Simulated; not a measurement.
SiF4 (started from an entry of an open crystallographic database), relaxed with r2SCAN+rVV10. It is cubic, I-43m (No. 217); conventional cell a = 5.242 Å, 14.40 Å³ an atom. Si is surrounded by 4 F at 1.56 Å; F is surrounded by 1 Si at 1.56 Å.

```cif
data_structure
_symmetry_space_group_name_H-M 'I-43m'
_symmetry_Int_Tables_number 217
_cell_length_a 5.2415
_cell_length_b 5.2415
_cell_length_c 5.2415
_cell_angle_alpha 90.000
_cell_angle_beta 90.000
_cell_angle_gamma 90.000
_cell_volume 144.00
loop_
_atom_site_label
_atom_site_type_symbol
_atom_site_symmetry_multiplicity
_atom_site_Wyckoff_symbol
_atom_site_fract_x
_atom_site_fract_y
_atom_site_fract_z
_atom_site_occupancy
Si1 Si 2 a 0.00000 0.00000 0.00000 1
F1 F 8 c 0.17198 0.17198 0.17198 1
```

The questions ask for values computed with a PAW code on this geometry. The values are computed, spin-unpolarised, and not measurements.

Given (8×8×8 mesh): The PBE gap is indirect, 7.96 eV (H to Γ), below the direct gap of 8.75 eV at N–Γ (0.90 of the way from N).

(1) Estimate the gap with LDA on 8×8×8.

(2) How does the gap change from PBE to PBE0 (4×4×4)?

(3) What are ε∞ and the Born charges with r2SCAN?

## Answers

(1) With LDA the valence top lies at H and the conduction bottom at Γ, 7.66 eV higher; the smallest vertical gap, at N–Γ (0.90 of the way from N), is 8.48 eV. The gap differs by -0.30 eV from PBE's.

(2) The PBE0 gap is indirect, 11.10 eV (H to Γ), below the direct gap of 11.92 eV at N–Γ (0.90 of the way from N). The gap differs by +3.14 eV from PBE's.

(3) The electronic dielectric tensor ε∞ is 1.72 in all directions. Born charges, averaged over directions: Si +2.99, F -0.75 e.

The meshes of the hybrids are coarse, so their gaps aren't converged to the digits shown.

Time and hardware: 6 timed runs behind this (inputs of 5 atoms) needed 2.6 to 43 s of wall time each (median 12 s), on 2 threads of AMD EPYC 7R13 (Zen 3), plus one NVIDIA H100 GPU for one of the runs. For example: LDA single point, 2.6 s on 2 threads; PBE band structure, 4 s on 2 threads; PBE0 single point, 12 s on one NVIDIA H100 GPU, with 2 threads; r2SCAN+rVV10 relaxation, 43 s on 2 threads. This isn't a like-for-like benchmark. The hosts were shared with other jobs. The program was a development build.
